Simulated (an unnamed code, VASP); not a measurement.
**TiCo in VASP and in the unnamed code**

Contents of INCAR:

```
SYSTEM = TiCo
PREC = Accurate ; ENCUT = 600
EDIFF = 1E-6 ; ISMEAR = 0
SIGMA = 0.1 ; LREAL = .FALSE.
LASPH = .TRUE. ; NELM = 150
ALGO = Normal ; ISIF = 3
LWAVE = .FALSE. ; LCHARG = .FALSE.
ISPIN = 2 ; MAGMOM = 0 1.2
LORBIT = 11 ; LMAXMIX = 4
GGA = PE ; IBRION = 2
NSW = 80 ; EDIFFG = -0.05
```

File KPOINTS:

```
Automatic mesh
0
G
  6 6 6
  0 0 0
```

POSCAR

```
TiCo
1.0
    3.0508088958      0.0000000000      0.0000000000
    0.0000000000      3.0508088958      0.0000000000
    0.0000000000      0.0000000000      3.0508088958
Ti Co
1 1
Direct
    0.0000000000      0.0000000000      0.0000000000
    0.5000000000      0.5000000000      0.5000000000
```

Input for the unnamed code:

```yaml
crystal:
  lattice:
    - [3.0508088958, 0.0, 0.0]
    - [0.0, 3.0508088958, 0.0]
    - [0.0, 0.0, 3.0508088958]
  atoms:
    - { symbol: Ti, position: [0.0, 0.0, 0.0] }
    - { symbol: Co, position: [0.5, 0.5, 0.5], spin: 1.2 }
basis:
  ecutwfc: 420
kpoints:
  mp_grid: { grid: [6, 6, 6] }
hamiltonian:
  xc: pbe
scf:
  occupations: { method: gaussian, width: 0.1 }
output:
  forces: true
  stress: true
  eigenvalues: true
  populations: true
magnetization:
  spin_polarized: true
relax:
  adjacent_minimum: "off"
  f_tol: 0.05
  max_steps: 60
  cell: { stress_tol: 0.5 }
```

Alike in both runs: task relaxation of cell and atoms; functional PBE; k mesh 6 × 6 × 6; occupations gaussian, width 0.1 eV; collinear spin.

|  | VASP | unnamed code |
| --- | --- | --- |
| version | VASP 6.6.1 | unnamed code |
| potentials or method | VASP PAW PBE potentials, release 64 (Ti_sv, Co) | scalar-relativistic, plane waves, PAW |
| plane-wave cutoff (eV) | 600 | 420 |
| valence electrons in the cell | 21 | 29 |

|  | VASP | unnamed code | unnamed code less VASP |
| --- | --- | --- | --- |
| gap on the k mesh at the Fermi level, each at its own relaxed structure (eV) | none | none | - |
| net moment per atom (μB) | 0.18 | 0.19 | +0.012 |
| size of the moment on the site where the two differ most (μB) | 0.48 | 0.52 | +0.039 |
| relaxed volume (Å³/atom) | 13.13 | 13.15 | +0.022 |
| relaxed cell length with the largest relative difference (Å) | 2.972 | 2.974 | +0.0017 |
| energy change over the relaxation (meV/atom) | -37 | -32 | +5.2 |

Site moments also hang on the region over which each program counts them. A gap of «none» marks a metal or a gap that the smearing closes. The two sets of potentials don't hold the same shells in valence.
